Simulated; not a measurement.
Ga₈As₄P₃: nudged elastic band, vacancy jump

Level of theory: DFT PBE, scalar-relativistic, plane waves, PAW. Cutoff 420 eV, Γ-centred 3×3×4 k-points, Gaussian smearing of 0.05 eV. No spin polarisation.

3 inner image(s), climbing off, force tolerance 0.05 eV/Å, at most 60 iterations, fixed cell. The cell carries a charge of +3 e on a uniform background, with no finite-size correction, so the barrier is rough in so small a cell.

It took 13 min on 4 threads of Intel(R) Xeon(R) Platinum 8259CL CPU @ 2.50GHz (Skylake/Cascade Lake), on a shared host, peak memory 2.5 GiB.

Command:
```bash
dft run input.yaml --threads 4 --pin off --max-ram 9216MiB --backend cpu --events-out ev --progress --plain --runs-dir out
```

Input:
```yaml
crystal:
  lattice:
    - [3.9763283417, -6.8872027154, 0.0]
    - [-3.9763283417, -6.8872027154, 0.0]
    - [0.0, -4.5914684769, -6.4980656026]
  atoms:
    - { symbol: Ga, position: [0.4988133235, 0.4988133235, 0.0036470518] }
    - { symbol: Ga, position: [0.9784212781, 0.5550702664, -0.0117266003] }
    - { symbol: Ga, position: [0.5550702664, 0.9784212781, -0.0117266003] }
    - { symbol: Ga, position: [0.9781632334, 0.9781632334, -0.0113911413] }
    - { symbol: Ga, position: [-0.0174962306, -0.0174962306, 0.552411373] }
    - { symbol: Ga, position: [0.5088445442, -0.0088243851, 0.4910817482] }
    - { symbol: Ga, position: [-0.0088243851, 0.5088445442, 0.4910817482] }
    - { symbol: Ga, position: [0.5089186068, 0.5089186068, 0.490850823] }
    - { symbol: P, position: [0.6196437867, 0.1305384378, 0.1301551605] }
    - { symbol: P, position: [0.1305384378, 0.6196437867, 0.1301551605] }
    - { symbol: P, position: [0.6198076224, 0.6198076224, 0.1299447823] }
    - { symbol: As, position: [0.6224763797, 0.6224763797, 0.6324257109] }
    - { symbol: As, position: [0.1333894665, 0.6139136051, 0.6193322257] }
    - { symbol: As, position: [0.6139136051, 0.1333894665, 0.6193322257] }
    - { symbol: As, position: [0.1332728918, 0.1332728918, 0.619567852] }
total_charge: 3
basis:
  ecutwfc: 420
kpoints:
  mp_grid: { grid: [3, 3, 4] }
hamiltonian:
  xc: pbe
scf:
  occupations: { method: gaussian, width: 0.05 }
output:
  forces: true
neb:
  images: 3
  f_tol: 0.05
  max_iterations: 60
  order_check: false
  final_atoms:
    - { symbol: Ga, position: [0.47842188, 0.555070476, -0.0117274652] }
    - { symbol: Ga, position: [0.9988126748, 0.4988126748, 0.0036479982] }
    - { symbol: Ga, position: [0.478163104, 0.978163104, -0.0113909686] }
    - { symbol: Ga, position: [1.055070476, 0.97842188, -0.0117274652] }
    - { symbol: Ga, position: [0.0088443562, -0.008824926, 0.4910826667] }
    - { symbol: Ga, position: [0.4825040916, -0.0174959084, 0.5524109287] }
    - { symbol: Ga, position: [0.0089190614, 0.5089190614, 0.4908497806] }
    - { symbol: Ga, position: [0.491175074, 0.5088443562, 0.4910826667] }
    - { symbol: P, position: [0.119643486, 0.1305378298, 0.130156006] }
    - { symbol: P, position: [0.1198080249, 0.6198080249, 0.1299438912] }
    - { symbol: P, position: [0.6305378298, 0.619643486, 0.130156006] }
    - { symbol: As, position: [0.6333900045, 0.6139139683, 0.6193314075] }
    - { symbol: As, position: [0.1224758304, 0.6224758304, 0.6324265688] }
    - { symbol: As, position: [0.633272965, 0.133272965, 0.6195680909] }
    - { symbol: As, position: [0.1139139683, 0.1333900045, 0.6193314075] }
  climbing: false
```

Output (its end):
```
...
    - [0.0, -4.5914684769, -6.4980656026]
  atoms:
    - { symbol: Ga, position: [0.46931137914128707, 0.5226522330909259, -0.003618774565712324] }
    - { symbol: Ga, position: [1.0127919752025416, 0.5214474111240596, -0.0032441922735895676] }
    - { symbol: Ga, position: [0.5462850237642228, 0.9586472958815612, -0.050281513019882124] }
    - { symbol: Ga, position: [1.0054933335906917, 0.9680313018156321, 0.019630608364503914] }
    - { symbol: Ga, position: [0.047117818890157814, 0.007241240745090249, 0.4803468849195309] }
    - { symbol: Ga, position: [0.46464165607710145, 0.007778991916217781, 0.48048541566796993] }
    - { symbol: Ga, position: [-0.035658934888274235, 0.5328954487361107, 0.5382599255317958] }
    - { symbol: Ga, position: [0.5216353687413338, 0.4782172952031467, 0.4785586200452849] }
    - { symbol: P, position: [0.33376981925287, 0.15406752953962857, 0.17807199855281264] }
    - { symbol: P, position: [0.10592665355387915, 0.6153995494358414, 0.1730977416946547] }
    - { symbol: P, position: [0.649152494044822, 0.5871086331980663, 0.1153028195118008] }
    - { symbol: As, position: [0.5997231452885439, 0.6285605064799855, 0.6216799421481728] }
    - { symbol: As, position: [0.1501097038504157, 0.6280381680902495, 0.6219413955874448] }
    - { symbol: As, position: [0.6658963070659405, 0.10733695319759629, 0.5608929081394529] }
    - { symbol: As, position: [0.08875708322446604, 0.15753026834588754, 0.6640177395457602] }
```

The calculation finished and met its thresholds.

Final band:

```tsv
image	s (Å)	ΔE (eV)
0	0.000	0.000
1	1.343	0.716
2	2.687	1.445
3	4.030	0.713
4	5.373	0.000
```

Highest image over the start 1.445 eV, over the end 1.445 eV. The order of the saddle wasn't checked, and a path that keeps a symmetry can read too high. Without a climbing image the barrier can read too low.

By iteration:

```tsv
iteration	largest band force component (eV/Å)	highest image (eV)
1	17.945	7.377
2	4.376	2.637
3	2.347	1.990
4	0.813	1.591
5	0.508	1.559
6	0.341	1.489
7	0.283	1.459
8	0.306	1.468
9	0.034	1.445
```

Images of the last band (Å, true forces in eV/Å):

```xyz
15
Lattice="3.976 -6.887 0.000 -3.976 -6.887 0.000 0.000 -4.591 -6.498" Properties=species:S:1:pos:R:3:forces:R:3 pbc="T T T" image=0 dE_eV=0.0000
Ga    0.000   -6.888   -0.024    0.000    0.001    0.003
Ga    1.683  -10.508    0.076    0.002    0.000    0.001
Ga   -1.683  -10.508    0.076   -0.002    0.000    0.001
Ga    0.000  -13.421    0.074    0.000   -0.002    0.004
Ga    0.000   -2.295   -3.590    0.000   -0.002    0.000
Ga    2.058   -5.699   -3.191   -0.004    0.002   -0.001
Ga   -2.058   -5.699   -3.191    0.004    0.002   -0.001
Ga    0.000   -9.264   -3.190    0.000    0.001    0.000
P     1.945   -5.764   -0.846    0.002    0.002   -0.001
P    -1.945   -5.764   -0.846   -0.002    0.002   -0.001
P     0.000   -9.134   -0.844    0.000   -0.002   -0.003
As    0.000  -11.478   -4.110    0.000   -0.003    0.000
As   -1.911   -7.990   -4.024   -0.001    0.000   -0.002
As    1.911   -7.990   -4.024    0.001    0.000   -0.002
As    0.000   -4.680   -4.026    0.000    0.000    0.001
15
Lattice="3.976 -6.887 0.000 -3.976 -6.887 0.000 0.000 -4.591 -6.498" Properties=species:S:1:pos:R:3:forces:R:3 pbc="T T T" image=1 dE_eV=0.7156
Ga   -0.105   -6.761   -0.010    0.083    0.129   -0.039
Ga    1.811  -10.595    0.046   -0.197    0.011    0.026
Ga   -1.559  -10.228    0.336    0.058   -0.038    0.013
Ga   -0.237  -13.297   -0.159   -0.480    0.498   -0.041
Ga    0.113   -2.541   -3.431   -0.087    0.107   -0.349
Ga    1.920   -5.520   -3.180    0.085   -0.007   -0.072
Ga   -2.192   -5.853   -3.390    0.043    0.112    0.123
Ga    0.165   -9.192   -3.102   -0.053   -0.060    0.014
P     1.414   -5.053   -0.905    0.744   -0.921    0.284
P    -2.079   -5.823   -1.025   -0.093    0.003    0.110
P     0.203   -9.042   -0.750   -0.089    0.067   -0.003
As   -0.072  -11.383   -4.086    0.014   -0.009   -0.049
As   -1.864   -8.177   -4.029    0.009    0.108    0.020
As    2.160   -7.939   -3.688   -0.105    0.022   -0.041
As   -0.175   -4.817   -4.306    0.068   -0.022    0.005
15
Lattice="3.976 -6.887 0.000 -3.976 -6.887 0.000 0.000 -4.591 -6.498" Properties=species:S:1:pos:R:3:forces:R:3 pbc="T T T" image=2 dE_eV=1.4451
Ga   -0.212   -6.815    0.024    0.005    0.015   -0.017
Ga    1.954  -10.552    0.021    0.021   -0.003   -0.020
Ga   -1.640  -10.134    0.327    0.000    0.006   -0.019
Ga    0.149  -13.682   -0.128   -0.031   -0.025   -0.023
Ga    0.159   -2.580   -3.121    0.003   -0.001    0.006
Ga    1.817   -5.460   -3.122   -0.001    0.003    0.004
Ga   -2.261   -5.896   -3.498   -0.007   -0.004   -0.005
Ga    0.173   -9.083   -3.110   -0.003   -0.002   -0.008
P     0.715   -4.177   -1.157   -0.002    0.010    0.001
P    -2.026   -5.763   -1.125   -0.014   -0.008    0.007
P     0.247   -9.044   -0.749    0.001   -0.002   -0.003
As   -0.115  -11.314   -4.040    0.014    0.009    0.025
As   -1.900   -8.215   -4.041    0.013    0.006    0.023
As    2.221   -7.901   -3.645   -0.004   -0.006    0.018
As   -0.273   -4.745   -4.315    0.006    0.005    0.010
15
Lattice="3.976 -6.887 0.000 -3.976 -6.887 0.000 0.000 -4.591 -6.498" Properties=species:S:1:pos:R:3:forces:R:3 pbc="T T T" image=3 dE_eV=0.7133
Ga   -0.318   -6.913    0.047   -0.087   -0.172    0.024
Ga    2.049  -10.485   -0.010    0.148    0.009   -0.038
Ga   -1.683  -10.014    0.336   -0.005    0.074    0.012
Ga    0.293  -14.213   -0.158    0.196   -0.665   -0.039
Ga    0.157   -2.461   -3.178    0.035    0.077   -0.069
Ga    1.828   -5.519   -3.432    0.050   -0.129   -0.349
Ga   -2.189   -5.858   -3.391    0.118   -0.018    0.124
Ga    0.075   -9.037   -3.103   -0.079   -0.017    0.015
P     0.309   -3.134   -0.904   -0.423    1.101    0.283
P    -2.103   -5.777   -1.025   -0.045   -0.082    0.109
P     0.225   -9.081   -0.750    0.013   -0.108   -0.004
As   -0.064  -11.302   -4.029    0.098   -0.046    0.018
As   -1.939   -8.144   -4.087   -0.001    0.014   -0.048
As    2.156   -7.935   -3.688   -0.034   -0.103   -0.043
As   -0.287   -4.627   -4.305    0.016    0.066    0.007
15
Lattice="3.976 -6.887 0.000 -3.976 -6.887 0.000 0.000 -4.591 -6.498" Properties=species:S:1:pos:R:3:forces:R:3 pbc="T T T" image=4 dE_eV=0.0000
Ga   -0.305   -7.064    0.076    0.002    0.000    0.001
Ga    1.988  -10.331   -0.024    0.000    0.001    0.003
Ga   -1.988   -9.978    0.074    0.000   -0.002    0.004
Ga    0.305  -13.951    0.076   -0.002    0.000    0.001
Ga    0.070   -2.255   -3.191   -0.004    0.002   -0.001
Ga    1.988   -5.739   -3.590    0.000   -0.002    0.000
Ga   -1.988   -5.820   -3.190    0.000    0.001    0.000
Ga   -0.070   -9.142   -3.191    0.004    0.002   -0.001
P    -0.043   -2.321   -0.846    0.002    0.002   -0.001
P    -1.988   -5.691   -0.844    0.000   -0.002   -0.003
P     0.043   -9.208   -0.846   -0.002    0.002   -0.001
As    0.077  -11.434   -4.024   -0.001    0.000   -0.002
As   -1.988   -8.034   -4.110    0.000   -0.003    0.000
As    1.988   -8.124   -4.026    0.000    0.000    0.001
As   -0.077   -4.547   -4.024    0.001    0.000   -0.002
```